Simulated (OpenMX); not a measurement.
# Si2Mo (I4/mmm) in OpenMX: equation of state

How stiff is Si2Mo in PBE, and what volume does it want? The cell is scaled to several volumes.

All numbers are computed with OpenMX 3.8.5; they aren't measurements. Logs are shortened: lines on timing, memory, paths and dates and some standing lists are left out, and cuts for length are marked.

## (1) The crystal as given

Symmetry: I4/mmm, No. 139, tetragonal system. The conventional cell has a = 3.200 Å, b = 3.200 Å, c = 7.861 Å, α = 90.00°, β = 90.00°, γ = 90.00°. Mo (site symmetry 4/mmm) is surrounded by 10 Si at 2.62 Å. Around Si (site symmetry 4mm) lie 5 Si at 2.61 to 2.63 Å and 5 Mo at 2.62 Å.

## (2) Single point, PBE, 13.15 Å³/atom (volume scaled by 0.98)

The input, Si2Mo.dat:

```
System.CurrrentDirectory             ./
System.Name                          Si2Mo
DATA.PATH                            ./DFT_DATA13
level.of.stdout                      1
level.of.fileout                     0
Species.Number                       2
<Definition.of.Atomic.Species
  Mo  Mo7.0-s3p2d2           Mo_PBE13
  Si  Si7.0-s2p2d1           Si_PBE13
Definition.of.Atomic.Species>

Atoms.Number                         3
Atoms.SpeciesAndCoordinates.Unit     FRAC
<Atoms.SpeciesAndCoordinates
    1  Mo    0.0000000000    0.0000000000    0.0000000000   7.000  7.000
    2  Si    0.6670000000    0.6670000000    0.0000000000   2.000  2.000
    3  Si    0.3330000000    0.3330000000    0.0000000000   2.000  2.000
Atoms.SpeciesAndCoordinates>

Atoms.UnitVectors.Unit               Ang
<Atoms.UnitVectors
    -1.5892614214    1.5892614214    3.9041200105
     1.5892614214   -1.5892614214    3.9041200105
     1.5892614214    1.5892614214   -3.9041200105
Atoms.UnitVectors>

scf.XcType                           GGA-PBE
scf.SpinPolarization                 off
scf.ElectronicTemperature            580.226
scf.maxIter                          100
scf.EigenvalueSolver                 band
scf.Kgrid                            13 13 13
scf.Mixing.Type                      rmm-diisk
scf.Init.Mixing.Weight               0.05
scf.Min.Mixing.Weight                0.001
scf.Max.Mixing.Weight                0.3
scf.Mixing.History                   25
scf.Mixing.StartPulay                8
scf.criterion                        1.0e-8
MD.Type                              nomd
scf.Ngrid                            36 36 27
scf.energycutoff                     400.0
```

Potentials or basis: OpenMX 2013 PBE set, Mo7.0-s3p2d2, Si7.0-s2p2d1, fixed grid of 36 × 36 × 27 points.

Run with:

```console
> openmx Si2Mo.dat -nt 1 > Si2Mo.std
```

Si2Mo.out:

```text
Required cutoff energy (Ryd) for 3D-grids = 408.4710
      Used cutoff energy (Ryd) for 3D-grids = 413.2818, 413.2818, 398.8494
  Num. of grids of a-, b-, and c-axes = 36, 36, 27

  Num.Grid1.    36
  Num.Grid2.    36
  Num.Grid3.    27

  Cell_Volume =    266.176886189088 (Bohr^3)
  GridVol     =      0.007606792587 (Bohr^3)
  Cell vectors (bohr) of the grid cell (gtv)
    gtv_a = -0.083424128074,  0.083424128074,  0.204936584621
    gtv_b =  0.083424128074, -0.083424128074,  0.204936584621
    gtv_c =  0.111232170765,  0.111232170765, -0.273248779495
    |gtv_a| =  0.236470239155
    |gtv_b| =  0.236470239155
    |gtv_c| =  0.315293652207

***********************************************************

***********************************************************
                  SCF history at MD= 1
***********************************************************

   SCF=   1  NormRD=  1.000000000000  Uele= -17.379838920705
   SCF=   2  NormRD=  1.049246912860  Uele= -17.338298413067
   SCF=   3  NormRD=  1.016464713913  Uele= -17.328741734691
   SCF=   4  NormRD=  0.681346338867  Uele= -17.228247480670
   SCF=   5  NormRD=  0.468726841472  Uele= -17.325522797105
   SCF=   6  NormRD=  0.325483890915  Uele= -17.374351597212
   SCF=   7  NormRD=  0.226578415647  Uele= -17.407451363416
   SCF=   8  NormRD=  0.158157391319  Uele= -17.429152519546
   SCF=   9  NormRD=  0.009794714363  Uele= -17.474917509465
   SCF=  10  NormRD=  0.004796098668  Uele= -17.470194316847
   SCF=  11  NormRD=  0.000863998344  Uele= -17.473061185300
   SCF=  12  NormRD=  0.000112025775  Uele= -17.472593284927
   SCF=  13  NormRD=  0.000007917270  Uele= -17.472640163672
   SCF=  14  NormRD=  0.000000372009  Uele= -17.472635471962
   SCF=  15  NormRD=  0.000000062875  Uele= -17.472635503437
   SCF=  16  NormRD=  0.000000000989  Uele= -17.472635520822
   SCF=  17  NormRD=  0.000000000101  Uele= -17.472635520732

***********************************************************
        Total energy (Hartree) at MD = 1
***********************************************************

  Uele.        -17.472635520732

  Ukin.         25.853555839333
  UH0.       -1124.107889751346
  UH1.           0.050223747266
  Una.         -32.749925894046
  Unl.           3.796933708273
  Uxc0.         -6.629780437595
  Uxc1.         -6.629780437595
  Ucore.      1062.170449359135
  Uhub.          0.000000000000
  Ucs.           0.000000000000
  Uzs.           0.000000000000
  Uzo.           0.000000000000
  Uef.           0.000000000000
  UvdW           0.000000000000
  Utot.        -78.246213866574

  Note:
[... 19 lines left out ...]
  (see also PRB 72, 045121(2005) for the energy contributions)

  Chemical potential (Hartree)      -0.124895024018

***********************************************************
           Eigenvalues (Hartree) of SCF KS-eq.
***********************************************************

   Chemical Potential (Hatree) =  -0.12489502401820
   Number of States            =  22.00000000000007
   Eigenvalues
              Up-spin           Down-spin

   kloop=0
   k1=  -0.46154 k2=  -0.46154 k3=  -0.46154

    1   -2.35159595678396  -2.35159595678396
    2   -1.40897500966528  -1.40897500966528
    3   -1.40436740535992  -1.40436740535992
    4   -1.40433790433984  -1.40433790433984
    5   -0.56050815500162  -0.56050815500162
    6   -0.49258260460304  -0.49258260460304
[... 10 lines left out ...]
   17    0.15056126399499   0.15056126399499
   18    0.18019010445860   0.18019010445860
   [... 27 higher levels ...]

   kloop=1
   k1=  -0.46154 k2=  -0.46154 k3=  -0.38461

    1   -2.35136347888569  -2.35136347888569
    2   -1.40847424442576  -1.40847424442576
    3   -1.40599402368349  -1.40599402368349
    4   -1.40581716707495  -1.40581716707495
    5   -0.54606535812289  -0.54606535812289
    6   -0.47367166176032  -0.47367166176032
[... 10 lines left out ...]
   17    0.14440329923219   0.14440329923219
   18    0.16855514825284   0.16855514825284
   [... 27 higher levels ...]

   [... 1096 further k-points ...]

   kloop=1098
   k1=   0.00000 k2=  -0.00000 k3=   0.00000

    1   -2.35156902671295  -2.35156902671295
    2   -1.40849384780070  -1.40849384780070
    3   -1.40397442368313  -1.40397442368313
    4   -1.40393829842410  -1.40393829842410
    5   -0.63089475964809  -0.63089475964809
    6   -0.36870010856343  -0.36870010856343
[... 10 lines left out ...]
   17    0.06189089235958   0.06189089235958
   18    0.06200489590091   0.06200489590091
   [... 27 higher levels ...]

***********************************************************
                   Mulliken populations
***********************************************************

  Total spin moment (muB)   0.000000000

                    Up spin      Down spin     Sum           Diff
      1   Mo      7.256626138  7.256626138  14.513252276   0.000000000
      2   Si      1.871686931  1.871686931   3.743373862   0.000000000
      3   Si      1.871686931  1.871686931   3.743373862   0.000000000

 Sum of MulP: up   =    11.00000 down          =    11.00000
              total=    22.00000 ideal(neutral)=    22.00000

  Decomposed Mulliken populations

    1   Mo          Up spin      Down spin     Sum           Diff
            multiple
  s           0    1.004217366  1.004217366   2.008434732   0.000000000
   sum over m      1.004217366  1.004217366   2.008434732   0.000000000
  s           1    0.325322332  0.325322332   0.650644664   0.000000000
   sum over m      0.325322332  0.325322332   0.650644664   0.000000000
  s           2   -0.007790731 -0.007790731  -0.015581462   0.000000000
   sum over m     -0.007790731 -0.007790731  -0.015581462   0.000000000
   sum over m+mul  1.321748967  1.321748967   2.643497934   0.000000000
  px          0    0.998436863  0.998436863   1.996873726   0.000000000
  py          0    0.998436862  0.998436862   1.996873725   0.000000000
  pz          0    0.998576751  0.998576751   1.997153503   0.000000000
   sum over m      2.995450477  2.995450477   5.990900953   0.000000000
  px          1    0.114673365  0.114673365   0.229346731   0.000000000
  py          1    0.114673356  0.114673356   0.229346712   0.000000000
  pz          1    0.110406777  0.110406777   0.220813554   0.000000000
   sum over m      0.339753498  0.339753498   0.679506997   0.000000000
   sum over m+mul  3.335203975  3.335203975   6.670407950   0.000000000
  d3z^2-r^2   0    0.471814009  0.471814009   0.943628017   0.000000000
  dx^2-y^2    0    0.428221545  0.428221545   0.856443091   0.000000000
  dxy         0    0.577391844  0.577391844   1.154783688   0.000000000
  dxz         0    0.576473759  0.576473759   1.152947519   0.000000000
  dyz         0    0.576473755  0.576473755   1.152947510   0.000000000
   sum over m      2.630374913  2.630374913   5.260749825   0.000000000
  d3z^2-r^2   1   -0.008261334 -0.008261334  -0.016522668   0.000000000
  dx^2-y^2    1   -0.014313560 -0.014313560  -0.028627120   0.000000000
  dxy         1   -0.002696665 -0.002696665  -0.005393329   0.000000000
  dxz         1   -0.002715079 -0.002715079  -0.005430158   0.000000000
  dyz         1   -0.002715079 -0.002715079  -0.005430157   0.000000000
   sum over m     -0.030701716 -0.030701716  -0.061403433   0.000000000
   sum over m+mul  2.599673196  2.599673196   5.199346392   0.000000000

    2   Si          Up spin      Down spin     Sum           Diff
            multiple
  s           0    0.595567355  0.595567355   1.191134711   0.000000000
   sum over m      0.595567355  0.595567355   1.191134711   0.000000000
  s           1   -0.010975460 -0.010975460  -0.021950921   0.000000000
   sum over m     -0.010975460 -0.010975460  -0.021950921   0.000000000
   sum over m+mul  0.584591895  0.584591895   1.169183790   0.000000000
  px          0    0.344069010  0.344069010   0.688138021   0.000000000
  py          0    0.344069015  0.344069015   0.688138030   0.000000000
  pz          0    0.357757171  0.357757171   0.715514342   0.000000000
   sum over m      1.045895196  1.045895196   2.091790393   0.000000000
  px          1    0.001353957  0.001353957   0.002707914   0.000000000
  py          1    0.001353961  0.001353961   0.002707921   0.000000000
  pz          1   -0.000698028 -0.000698028  -0.001396056   0.000000000
   sum over m      0.002009890  0.002009890   0.004019780   0.000000000
   sum over m+mul  1.047905086  1.047905086   2.095810173   0.000000000
  d3z^2-r^2   0    0.047032439  0.047032439   0.094064877   0.000000000
  dx^2-y^2    0    0.035611000  0.035611000   0.071221999   0.000000000
  dxy         0    0.058837320  0.058837320   0.117674640   0.000000000
  dxz         0    0.048854596  0.048854596   0.097709191   0.000000000
  dyz         0    0.048854596  0.048854596   0.097709191   0.000000000
   sum over m      0.239189950  0.239189950   0.478379899   0.000000000
   sum over m+mul  0.239189950  0.239189950   0.478379899   0.000000000

    3   Si          Up spin      Down spin     Sum           Diff
            multiple
  s           0    0.595567355  0.595567355   1.191134711   0.000000000
   sum over m      0.595567355  0.595567355   1.191134711   0.000000000
  s           1   -0.010975460 -0.010975460  -0.021950921   0.000000000
   sum over m     -0.010975460 -0.010975460  -0.021950921   0.000000000
   sum over m+mul  0.584591895  0.584591895   1.169183790   0.000000000
  px          0    0.344069010  0.344069010   0.688138021   0.000000000
  py          0    0.344069015  0.344069015   0.688138030   0.000000000
  pz          0    0.357757171  0.357757171   0.715514342   0.000000000
   sum over m      1.045895196  1.045895196   2.091790393   0.000000000
  px          1    0.001353957  0.001353957   0.002707914   0.000000000
  py          1    0.001353961  0.001353961   0.002707921   0.000000000
  pz          1   -0.000698028 -0.000698028  -0.001396056   0.000000000
   sum over m      0.002009890  0.002009890   0.004019780   0.000000000
   sum over m+mul  1.047905086  1.047905086   2.095810173   0.000000000
  d3z^2-r^2   0    0.047032439  0.047032439   0.094064877   0.000000000
  dx^2-y^2    0    0.035611000  0.035611000   0.071221999   0.000000000
  dxy         0    0.058837320  0.058837320   0.117674640   0.000000000
  dxz         0    0.048854596  0.048854596   0.097709191   0.000000000
  dyz         0    0.048854596  0.048854596   0.097709191   0.000000000
   sum over m      0.239189950  0.239189950   0.478379899   0.000000000
   sum over m+mul  0.239189950  0.239189950   0.478379899   0.000000000

***********************************************************
       xyz-coordinates (Ang) and forces (Hartree/Bohr)
***********************************************************

<coordinates.forces
  3
    1    Mo     0.00000   0.00000   0.00000   0.000000000075 -0.000000000001 -0.000000000000
    2    Si     0.00000  -0.00000   5.20810  -0.000289416882 -0.000289227707 -0.003881868017
    3    Si    -0.00000   0.00000   2.60014   0.000289416808  0.000289227708  0.003881868017
coordinates.forces>

***********************************************************
       Fractional coordinates of the final structure
***********************************************************

     1     Mo     0.00000000000000   0.00000000000000   0.00000000000000
     2     Si     0.66700000000000   0.66700000000000  -0.00000000000000
     3     Si     0.33300000000000   0.33300000000000  -0.00000000000000
```

Run time: 6.2 min. Hardware: 1 thread of AMD EPYC, shared host; peak memory 0.59 GiB.

Results:

| Item | Value |
| --- | --- |
| Free energy | -2129.1900 eV |
| Largest force | 0.201 eV/Å |
| Band gap on the k mesh | none (metal or under the smearing width) |
| Mulliken charges | Mo -0.51; Si +0.26 e |

Caveat: Mulliken charges move with the basis; the basis of atomic orbitals isn't converged, which shifts pressures, moduli and gaps.

## (3) Single point, PBE, 13.68 Å³/atom (volume scaled by 1.02)

Si2Mo.dat, as its differences from that of step 2:

```diff
@@ -21,5 +21,5 @@
 <Atoms.UnitVectors
-    -1.5892614214    1.5892614214    3.9041200105
-     1.5892614214   -1.5892614214    3.9041200105
-     1.5892614214    1.5892614214   -3.9041200105
+    -1.6105963353    1.6105963353    3.9565305599
+     1.6105963353   -1.6105963353    3.9565305599
+     1.6105963353    1.6105963353   -3.9565305599
 Atoms.UnitVectors>
```

Potentials or basis: OpenMX 2013 PBE set, Mo7.0-s3p2d2, Si7.0-s2p2d1, fixed grid of 36 × 36 × 27 points.

Run with:

```console
> openmx Si2Mo.dat -nt 1 > Si2Mo.std
```

Run time: 5.5 min. Hardware: 1 thread of AMD EPYC, shared host; peak memory 0.58 GiB.

It converged, with:

```yaml
Free_energy: -2129.2334 eV
Largest_force: 0.266 eV/Å
Band_gap_on_the_k_mesh: none (metal or under the smearing width)
Mulliken_charges: Mo -0.47; Si +0.23 e
```

Caveat: Mulliken charges move with the basis; the basis of atomic orbitals isn't converged, which shifts pressures, moduli and gaps.

## (4) Single point, PBE, 12.88 Å³/atom (volume scaled by 0.96)

Si2Mo.dat, as its differences from that of step 3:

```diff
@@ -21,5 +21,5 @@
 <Atoms.UnitVectors
-    -1.6105963353    1.6105963353    3.9565305599
-     1.6105963353   -1.6105963353    3.9565305599
-     1.6105963353    1.6105963353   -3.9565305599
+    -1.5783757276    1.5783757276    3.8773786233
+     1.5783757276   -1.5783757276    3.8773786233
+     1.5783757276    1.5783757276   -3.8773786233
 Atoms.UnitVectors>
```

Run with:

```console
> openmx Si2Mo.dat -nt 1 > Si2Mo.std
```

Run time: 6.3 min. Hardware: 1 thread of AMD EPYC, shared host; peak memory 0.6 GiB.

Results (log left out):

| Property | Result |
| --- | --- |
| Free energy | -2129.1326 eV |
| Largest force | 0.163 eV/Å |
| Band gap on the k mesh | none (metal or under the smearing width) |
| Mulliken charges | Mo -0.54; Si +0.27 e |

Caveat: Mulliken charges move with the basis; the basis of atomic orbitals isn't converged, which shifts pressures, moduli and gaps.

## (5) Single point, PBE, 13.95 Å³/atom (volume scaled by 1.04)

Si2Mo.dat, as its differences from that of step 4:

```diff
@@ -21,5 +21,5 @@
 <Atoms.UnitVectors
-    -1.5783757276    1.5783757276    3.8773786233
-     1.5783757276   -1.5783757276    3.8773786233
-     1.5783757276    1.5783757276   -3.8773786233
+    -1.6210550461    1.6210550461    3.9822230367
+     1.6210550461   -1.6210550461    3.9822230367
+     1.6210550461    1.6210550461   -3.9822230367
 Atoms.UnitVectors>
```

Run with:

```console
> openmx Si2Mo.dat -nt 1 > Si2Mo.std
```

Wall time 5.6 min (1 thread of AMD EPYC, shared host); peak memory 0.57 GiB.

Results (log left out):

```
Free energy            : -2129.2240 eV
Largest force          : 0.299 eV/Å
Band gap on the k mesh : none (metal or under the smearing width)
Mulliken charges       : Mo -0.44; Si +0.22 e
```

Caveat: Mulliken charges move with the basis; the basis of atomic orbitals isn't converged, which shifts pressures, moduli and gaps.

## (6) Single point, PBE, 12.61 Å³/atom (volume scaled by 0.94)

Si2Mo.dat, as its differences from that of step 5:

```diff
@@ -21,5 +21,5 @@
 <Atoms.UnitVectors
-    -1.6210550461    1.6210550461    3.9822230367
-     1.6210550461   -1.6210550461    3.9822230367
-     1.6210550461    1.6210550461   -3.9822230367
+    -1.5673377739    1.5673377739    3.8502632003
+     1.5673377739   -1.5673377739    3.8502632003
+     1.5673377739    1.5673377739   -3.8502632003
 Atoms.UnitVectors>
```

Potentials or basis: OpenMX 2013 PBE set, Mo7.0-s3p2d2, Si7.0-s2p2d1, fixed grid of 36 × 36 × 27 points.

Run with:

```console
> openmx Si2Mo.dat -nt 1 > Si2Mo.std
```

Run time: 6.5 min. Hardware: 1 thread of AMD EPYC, shared host; peak memory 0.61 GiB.

The run converged. Its results:

| Item | Value |
| --- | --- |
| Free energy | -2129.0477 eV |
| Largest force | 0.126 eV/Å |
| Band gap on the k mesh | none (metal or under the smearing width) |
| Mulliken charges | Mo -0.56; Si +0.28 e |

Caveat: Mulliken charges move with the basis; the basis of atomic orbitals isn't converged, which shifts pressures, moduli and gaps.

## (7) Single point, PBE, 14.22 Å³/atom (volume scaled by 1.06)

Si2Mo.dat, as its differences from that of step 6:

```diff
@@ -21,5 +21,5 @@
 <Atoms.UnitVectors
-    -1.5673377739    1.5673377739    3.8502632003
-     1.5673377739   -1.5673377739    3.8502632003
-     1.5673377739    1.5673377739   -3.8502632003
+    -1.6313805159    1.6313805159    4.0075881985
+     1.6313805159   -1.6313805159    4.0075881985
+     1.6313805159    1.6313805159   -4.0075881985
 Atoms.UnitVectors>
```

Run with:

```console
> openmx Si2Mo.dat -nt 1 > Si2Mo.std
```

Wall time 5.9 min (1 thread of AMD EPYC, shared host); peak memory 0.57 GiB.

Results (log left out):

* Free energy: -2129.1970 eV
* Largest force: 0.328 eV/Å
* Band gap on the k mesh: none (metal or under the smearing width)
* Mulliken charges: Mo -0.42; Si +0.21 e

Caveat: Mulliken charges move with the basis; the basis of atomic orbitals isn't converged, which shifts pressures, moduli and gaps.

## (8) Equation of state, PBE

Potentials or basis: OpenMX 2013 PBE set, Mo7.0-s3p2d2, Si7.0-s2p2d1, fixed grid of 36 × 36 × 27 points.

This step only gathers the single runs of the series.

Results:

- Equilibrium volume: 13.69 Å³/atom
- Bulk modulus at fixed shape and positions: 201 GPa
- Pressure derivative of the bulk modulus: 4.5

Energy against volume, from the lowest point:
```tsv
volume (Å³/atom)	energy (meV/atom)
12.611	61.90
12.879	33.60
13.148	14.48
13.416	3.51
13.684	0.00
13.953	3.12
14.221	12.14
```

Caveat: volumes in these bases differ from converged ones by about 1 %, for some elements by several; the cell was scaled at fixed shape and fractional positions, which overstates the stiffness of a crystal with free parameters, most of all of layers and chains; the basis of atomic orbitals isn't converged, which shifts pressures, moduli and gaps.
